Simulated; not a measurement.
# SiC (Moissanite): a point defect seen from the nuclei (Sb on a Si site), part 3 of 3

How do the nuclei near a point defect see it? The defect is Sb on a Si site in SiC (Moissanite) (cell charge 0), first unrelaxed. The cell is a supercell built from a COD entry. Planned: a relaxation, then r2SCAN, then a check of algorithm with beta with ndim.

DFT, PBE, plane-wave PAW, default files, scalar-relativistic, as far as a step names no other. The steps go on from the part before.

## Step 4: A check on settings: scf.mixing.algorithm = anderson, scf.mixing.beta = 0.7, scf.mixing.ndim = 4

File input.yaml:

```yaml
crystal:
  lattice:
    - [6.152, 0.0, 0.0]
    - [-4.614, 7.991682426, 0.0]
    - [0.0, 0.0, 10.096]
  atoms:
    - { symbol: Sb, position: [0.167471903, 0.2225266118, 0.0042689287], spin: 1.0 }
    - { symbol: Si, position: [0.166768855, 0.2224183738, 0.5040273284] }
    - { symbol: Si, position: [0.1645915568, 0.5581633462, 0.0029835221] }
    - { symbol: Si, position: [0.1656242531, 0.5563445093, 0.502640588] }
    - { symbol: Si, position: [0.1676693987, 0.8852947016, 0.0029381075] }
    - { symbol: Si, position: [0.1659662062, 0.8876286796, 0.5026385942] }
    - { symbol: Si, position: [0.6668128515, 0.2223392944, 0.0032790359] }
    - { symbol: Si, position: [0.6676477826, 0.2236447319, 0.5030009291] }
    - { symbol: Si, position: [0.6747545767, 0.5610922239, 0.0028383734] }
    - { symbol: Si, position: [0.6690039084, 0.5567653838, 0.502792822] }
    - { symbol: Si, position: [0.6586972764, 0.8831509165, 0.0027758077] }
    - { symbol: Si, position: [0.6649617533, 0.8871812839, 0.5028160783] }
    - { symbol: Si, position: [0.3359967596, 0.1086022062, 0.2582940854] }
    - { symbol: Si, position: [0.3361690252, 0.1090498351, 0.7475390388] }
    - { symbol: Si, position: [0.3369065459, 0.449108282, 0.2581479298] }
    - { symbol: Si, position: [0.3364268089, 0.4485932724, 0.7475422246] }
    - { symbol: Si, position: [0.3331322361, 0.7776633281, 0.2529217517] }
    - { symbol: Si, position: [0.3324074961, 0.7772175608, 0.7520859614] }
    - { symbol: Si, position: [0.82690005, 0.1084747865, 0.2582078557] }
    - { symbol: Si, position: [0.8273826559, 0.1088627225, 0.7476866358] }
    - { symbol: Si, position: [0.8334151596, 0.4447553352, 0.2528130778] }
    - { symbol: Si, position: [0.8334768918, 0.4447135676, 0.7520252814] }
    - { symbol: Si, position: [0.83370219, 0.7781387206, 0.2528161711] }
    - { symbol: Si, position: [0.8341968087, 0.7782979111, 0.7520846828] }
    - { symbol: C, position: [0.1669496472, 0.2223867972, 0.2088677018] }
    - { symbol: C, position: [0.1667205167, 0.2221757695, 0.6925214943] }
    - { symbol: C, position: [0.1666976657, 0.5549219259, 0.189928699] }
    - { symbol: C, position: [0.165159745, 0.556059047, 0.6888604845] }
    - { symbol: C, position: [0.1671324194, 0.8893652322, 0.1899400573] }
    - { symbol: C, position: [0.1658659217, 0.8873768312, 0.688820502] }
    - { symbol: C, position: [0.6663752655, 0.2216901095, 0.1903408291] }
    - { symbol: C, position: [0.6681184939, 0.2239817494, 0.6882482499] }
    - { symbol: C, position: [0.6661342793, 0.5553923018, 0.1898013004] }
    - { symbol: C, position: [0.6694158633, 0.5565927683, 0.6891920785] }
    - { symbol: C, position: [0.6668828595, 0.8890946496, 0.1898844663] }
    - { symbol: C, position: [0.6649056121, 0.8868178646, 0.6892030571] }
    - { symbol: C, position: [0.334075529, 0.1105960558, 0.4432449543] }
    - { symbol: C, position: [0.3470511461, 0.1008893628, 0.933234962] }
    - { symbol: C, position: [0.3345408564, 0.4461151701, 0.4433688431] }
    - { symbol: C, position: [0.3491262964, 0.4651206609, 0.9336050709] }
    - { symbol: C, position: [0.3329848872, 0.7777137158, 0.4393442591] }
    - { symbol: C, position: [0.3295395515, 0.7752489332, 0.9392708923] }
    - { symbol: C, position: [0.831359824, 0.1103819947, 0.4432799443] }
    - { symbol: C, position: [0.8044221099, 0.1002901508, 0.9335300352] }
    - { symbol: C, position: [0.8332221863, 0.4447207642, 0.4392132808] }
    - { symbol: C, position: [0.8319778289, 0.4435078207, 0.939951023] }
    - { symbol: C, position: [0.8337227003, 0.7783049674, 0.4393885816] }
    - { symbol: C, position: [0.8375358452, 0.7812277727, 0.9396803173] }
magnetization:
  spin_polarized: true
kpoints:
  mp_grid: { grid: [4, 3, 2] }
scf:
  occupations: { method: fermi_dirac, width: 0.01 }
  mixing: { algorithm: anderson, beta: 0.7, ndim: 4 }
hamiltonian:
  xc: pbe
  pseudopotentials: { kind: paw }
output:
  forces: true
  stress: true
  populations: true
  efg: { quadrupole_moments_barn: { Sb: -0.543 }, contact_densities: true }
```

Command:

```console
$ dft run input.yaml --threads 4 --pin off --max-ram 10240MiB --backend cpu --events-out ev --progress --plain --runs-dir out
```

What it wrote:

```text
Warning: RAYON_NUM_THREADS=4 ignored (pool sized by the plan → 4); use --threads N
Sb: output.efg is read without spin–orbit coupling, which moves field gradients at and beside such atoms by some per cent and up to a factor of two; PAW files take it under magnetization.noncollinear and magnetization.spin_orbit
Engine: dft, x86_64-unknown-linux-gnu
Pseudopotentials: kind: paw
Pseudopotential: Sb, paw, valence charge 15, recommended cutoff 420 eV (normal), Sb.paw
Pseudopotential: Si, paw, valence charge 4, recommended cutoff 420 eV (normal), Si.paw
Pseudopotential: C, paw, valence charge 4, recommended cutoff 420 eV (normal), C.paw
Functional definition: PBE
  parameter kappa = 0.804
  parameter beta = 0.06672455060314922
  exchange = pbe_x(kappa = kappa, mu = beta*pi^2/3)
  correlation = pbe_c(beta = beta)
Crystal: 48 atoms, lattice volume = 496.368 Å³
Basis set: ecut = 420 eV, 9697 PW (Γ), exchange–correlation on 90×128×144 points (8 copies of the dense FFT grid, shifted against one another)
Bands: 150, of which v1, the nominal top of the filled ones, is band 102 counted from 1 (101 counted from 0)
Symmetry: 1 space group operations
Space group: P1 (ITA 1), of the structure as read, at distance tolerance 7.9e-5 Å
Magnetic group: BNS 1.1 (UNI 1), of the structure as read, at distance tolerance 7.9e-5 Å
k-points: 14 of 24 (time reversal used)
Non-local potential: Sb, projectors of the file, l = 0: 2, l = 1: 2, l = 2: 2, l = 3: 2
Non-local potential: Si, projectors of the file, l = 0: 2, l = 1: 2, l = 2: 2
Non-local potential: C, projectors of the file, l = 0: 2, l = 1: 2, l = 2: 1
PAW form: soft (Blöchl's): semilocal exchange-correlation on the pseudo side does not see the compensation charge
PAW one-centre angular grid: Sb, 590 points (default); XC on 64 Gauss nodes
PAW one-centre angular grid: Si, 110 points (default); XC on 64 Gauss nodes
PAW one-centre angular grid: C, 110 points (default); XC on 64 Gauss nodes
Initial density: superposition of atomic densities (chi_scale 0.1, normalization cell)
Starting moments: Σ|m| = 1 μB on 1 of 48 sites
Initial wavefunctions: pseudopotential atomic-orbital guess
Functional: x = pbe(κ = 0.804, μ = 0.2195149727645171), c = pbe(β = 0.06672455060314922)
SCF iter   1: F=—  HF=-27178.672701 eV  |F-HF|=—  |Δ(HF+E_count)|=         —  Δρ=7.80e-2 (↑7.80e-2 ↓7.74e-2)  dr2=1.44e2  dr2_m=7.70e-1  M=0.026 μB ∫|m|=0.089 μB  β_m=0.70  ethr=3.10e-3  ⟨swp⟩=6.0  Hψ=18707  notcnv=0  defer=395
preconditioner: auto → Resta (q_TF=auto, 2.351 Å⁻¹)  ε∞=4.2  [insulator: Δε(μ)=0.030 eV  Ē_g=12.875 eV  σ=0.010 eV  W_gap=0.64  n_scr=100 (ndim 4)  ℏωp=23.2 eV  f_vac=0.000  D(μ)=3.63/eV (n_scr^D=10)  ε∞_Penn≈4.2]
spin=Collinear: Resta preconditioning applied to the charge; magnetization (m = ρ↑ − ρ↓) channel mixes plain (no charge-response kernel on spin).
SCF iter   2: F=—  HF=-27136.178934 eV  |F-HF|=—  |Δ(HF+E_count)|=    4.25e1  Δρ=2.34e-2 (↑2.29e-2 ↓2.34e-2)  dr2=5.85e0  dr2_m=7.39e-2  M=0.042 μB ∫|m|=0.077 μB  β_m=0.70  ethr=3.10e-3  ⟨swp⟩=4.0  Hψ=11359  notcnv=0  defer=1162  κ⁻¹=1.0e0(r=1)
preconditioner: auto → Kerker (q_TF=auto, 2.351 Å⁻¹)  [metal: Δε(μ)=0.009 eV  Ē_g=11.940 eV  σ=0.010 eV  W_gap=0.22  n_scr=100 (ndim 4)  ℏωp=23.2 eV  f_vac=0.000  D(μ)=4.69/eV (n_scr^D=18)]
spin=Collinear: Kerker preconditioning applied to the charge; magnetization (m = ρ↑ − ρ↓) channel mixes plain (no charge-response kernel on spin).
[... 3 lines left out ...]
spin-set hold released at iteration 4 (site moments contracting): the magnetisation degrees of freedom join the quasi-Newton model from the next iteration; the mixer history was flushed
[... 2 lines left out ...]
spin=Collinear: Resta preconditioning applied to the charge; magnetization (m = ρ↑ − ρ↓) channel mixes plain (no charge-response kernel on spin).
[... 6 lines left out ...]
iter 11 did not close the SCF: its close was put off for a magnetic moment that had not settled (scf_convergence_deferred on its scf_iter line)
[... 87 lines left out ...]
  atom  28  C  V_zz =    +0.137874   η = 0.3352   by run symmetry: allowed
            electrostatic potential = -419.347619 V   contact ρ = 866.887853 e/Å³   contact ρ_s (e/Å³): all electrons -0.000002, valence -0.000002
  atom  29  C  V_zz =    +0.218695   η = 0.5597   by run symmetry: allowed
            electrostatic potential = -419.142848 V   contact ρ = 866.901705 e/Å³   contact ρ_s (e/Å³): all electrons -0.000002, valence -0.000002
  atom  30  C  V_zz =    +0.117734   η = 0.5754   by run symmetry: allowed
            electrostatic potential = -419.338259 V   contact ρ = 866.887122 e/Å³   contact ρ_s (e/Å³): all electrons -0.000002, valence -0.000002
  atom  31  C  V_zz =    +0.301522   η = 0.6357   by run symmetry: allowed
            electrostatic potential = -419.050481 V   contact ρ = 866.908315 e/Å³   contact ρ_s (e/Å³): all electrons -0.000003, valence -0.000003
  atom  32  C  V_zz =    +0.087265   η = 0.3194   by run symmetry: allowed
            electrostatic potential = -419.359836 V   contact ρ = 866.858427 e/Å³   contact ρ_s (e/Å³): all electrons -0.000001, valence -0.000001
  atom  33  C  V_zz =    +0.242854   η = 0.4008   by run symmetry: allowed
            electrostatic potential = -419.137354 V   contact ρ = 866.901240 e/Å³   contact ρ_s (e/Å³): all electrons -0.000003, valence -0.000003
  atom  34  C  V_zz =    +0.148729   η = 0.3262   by run symmetry: allowed
            electrostatic potential = -419.320271 V   contact ρ = 866.880387 e/Å³   contact ρ_s (e/Å³): all electrons -0.000001, valence -0.000001
  atom  35  C  V_zz =    +0.253118   η = 0.4527   by run symmetry: allowed
            electrostatic potential = -419.139896 V   contact ρ = 866.903178 e/Å³   contact ρ_s (e/Å³): all electrons -0.000002, valence -0.000002
  atom  36  C  V_zz =    +0.128986   η = 0.4756   by run symmetry: allowed
            electrostatic potential = -419.305615 V   contact ρ = 866.884721 e/Å³   contact ρ_s (e/Å³): all electrons -0.000001, valence -0.000002
  atom  37  C  V_zz =    +0.300544   η = 0.4632   by run symmetry: allowed
            electrostatic potential = -419.290397 V   contact ρ = 866.896425 e/Å³   contact ρ_s (e/Å³): all electrons -0.000003, valence -0.000003
  atom  38  C  V_zz =    +1.880731   η = 0.1884   by run symmetry: allowed
            electrostatic potential = -418.986816 V   contact ρ = 867.631879 e/Å³   contact ρ_s (e/Å³): all electrons -0.000015, valence -0.000016
  atom  39  C  V_zz =    +0.290914   η = 0.3700   by run symmetry: allowed
            electrostatic potential = -419.278258 V   contact ρ = 866.896271 e/Å³   contact ρ_s (e/Å³): all electrons -0.000003, valence -0.000003
  atom  40  C  V_zz =    +1.951451   η = 0.0894   by run symmetry: allowed
            electrostatic potential = -418.835010 V   contact ρ = 867.545198 e/Å³   contact ρ_s (e/Å³): all electrons -0.000010, valence -0.000011
  atom  41  C  V_zz =    +0.207069   η = 0.1771   by run symmetry: allowed
            electrostatic potential = -419.297832 V   contact ρ = 866.882678 e/Å³   contact ρ_s (e/Å³): all electrons -0.000002, valence -0.000002
  atom  42  C  V_zz =    -0.479165   η = 0.7747   by run symmetry: allowed
            electrostatic potential = -419.382560 V   contact ρ = 866.920110 e/Å³   contact ρ_s (e/Å³): all electrons -0.000002, valence -0.000002
  atom  43  C  V_zz =    +0.297540   η = 0.4759   by run symmetry: allowed
            electrostatic potential = -419.278637 V   contact ρ = 866.897158 e/Å³   contact ρ_s (e/Å³): all electrons -0.000003, valence -0.000003
  atom  44  C  V_zz =    +1.892205   η = 0.1423   by run symmetry: allowed
            electrostatic potential = -418.921934 V   contact ρ = 867.604652 e/Å³   contact ρ_s (e/Å³): all electrons -0.000014, valence -0.000014
  atom  45  C  V_zz =    +0.169146   η = 0.0885   by run symmetry: allowed
            electrostatic potential = -419.290166 V   contact ρ = 866.885916 e/Å³   contact ρ_s (e/Å³): all electrons -0.000003, valence -0.000003
  atom  46  C  V_zz =    -0.122870   η = 0.3520   by run symmetry: allowed
            electrostatic potential = -419.099796 V   contact ρ = 866.955118 e/Å³   contact ρ_s (e/Å³): all electrons -0.000003, valence -0.000003
  atom  47  C  V_zz =    +0.191515   η = 0.1189   by run symmetry: allowed
            electrostatic potential = -419.292391 V   contact ρ = 866.888832 e/Å³   contact ρ_s (e/Å³): all electrons -0.000003, valence -0.000003
  atom  48  C  V_zz =    -0.261220   η = 0.6646   by run symmetry: allowed
            electrostatic potential = -419.223860 V   contact ρ = 866.935776 e/Å³   contact ρ_s (e/Å³): all electrons -0.000003, valence -0.000003
--- Band table (eV; the first three rows and the last of 28) ---
[... 4 lines left out ...]
--- Löwdin populations: 48 sites ---
  site symbol       q [e]    m [muB]
[... 48 lines left out ...]
  spilling = 0.010249 (of n_electrons = 203.000000)
```

Run time: 74 s. Hardware: 4 threads of AMD EPYC 9R14 (Zen 4), shared host; peak memory 2.7 GiB.

State: no gap over 0.1 eV on the mesh, largest force 0.012 eV/Å, pressure 7.5 GPa.

Beside the values of step 2 (V_zz in 10²¹ V/m²; 12 of 48 rows, with the four largest changes of size):

```csv
site,atoms,"V_zz, PBE relaxed","V_zz, new settings","η, PBE relaxed","η, new settings"
Sb,1,2.38,2.38,0.15,0.15
C38,38,1.88,1.88,0.19,0.19
C44,44,1.89,1.89,0.14,0.14
C25,25,2.09,2.09,0.01,0.01
C40,40,1.95,1.95,0.09,0.09
Si7,7,-0.88,-0.88,0.09,0.09
Si3,3,-0.97,-0.97,0.15,0.15
Si5,5,-0.79,-0.79,0.41,0.41
Si9,9,-0.65,-0.65,0.37,0.37
Si22,22,0.49,0.49,0.11,0.11
Si17,17,-0.16,-0.16,0.23,0.23
Si18,18,0.47,0.47,0.04,0.04
```

The sizes of the gradients above 0.15 moved by less than 0.1 % at any site. The free energy stayed within 0.1 meV/atom.

## Step 5: Simulated spectra, from step 2

¹²¹Sb (I = 5/2, Q = -543.0 mb) at 35.2 T, Larmor frequency 361.0 MHz. Second-order quadrupolar shifts of the central transition; chemical shifts are not computed, so all sites share one zero.

| site | count | C_Q (MHz) | η | ν_Q (MHz) | δ_QIS (ppm) |
| --- | --- | --- | --- | --- | --- |
| Sb | 1 | -31.3 | 0.15 | 4.69 | -45.4 |

¹²¹Sb central transition, under fast magic-angle spinning:

(kHz, intensity): (-42.0, 0), (-39.7, 6), (-37.4, 7), (-35.1, 8), (-32.7, 8), (-30.4, 8), (-28.1, 15), (-25.7, 63), (-23.4, 84), (-21.1, 58), (-18.8, 52), (-16.4, 51), (-14.1, 53), (-11.8, 59), (-9.5, 76), (-7.1, 100), (-4.8, 52), (-2.5, 0)

## Step 6: What came out

What follows sums up all 3 parts.

| quantity | value |
| --- | --- |
| state (step 2) | no gap over 0.1 eV on the mesh, largest force 0.012 eV/Å, pressure 7.5 GPa |
| V_zz by site, step 2 (10²¹ V/m²) | Sb 2.38, C38 1.88, C44 1.89, C25 2.09, C40 1.95, Si7 -0.88, Si3 -0.97, Si5 -0.79, … |
| largest C_Q in size, step 2 | 31.3 MHz, ¹²¹Sb at Sb |
| step 3 (r2SCAN) against step 2 | 2.6 % in the median, 21 % at the site that moves most (small gradients counted from 0.15; Si17, -0.16 to -0.13) |
| step 4 (scf.mixing.algorithm = anderson, scf.mixing.beta = 0.7, scf.mixing.ndim = 4) against step 2 | less than 0.1 % at any site |

What this shows: Site Sb (4 C at 2.06–2.07 Å) carries the largest gradient. The cell ends without a spin moment. With states at the Fermi level, this mesh doesn't settle the gradients near the defect. Going from PBE relaxed to r2SCAN moves the gradients by up to 21 % at the worst site (2.6 % in the median). At 35.2 T the ¹²¹Sb line of the largest coupling listed spans about 37 kHz under magic-angle spinning and 96 kHz static, from the quadrupolar part alone (no shift anisotropy). The defect repeats with the cell of 48 atoms, so it feels its images: sites between two images don't show the values beside a lone defect, and zeros or small values of η there can come from the images' arrangement. C and Si carry a gradient in the pure host already, so the values there aren't the defect's effect alone. The centre was started off its lattice site, so that it could distort. The defect cell has no gap above 0.1 eV on its mesh, so the values hang on the smearing and the k-mesh. In separate tests V_zz from these PAW files lay typically within 2 to 3 % of all-electron values, with misses above 10 % on Sb. The cell keeps the host's lattice, where the PBE pressure is 7 GPa. The start moments die out, and the run ends without spin. The program warns that gradients near heavy atoms lack spin–orbit coupling.
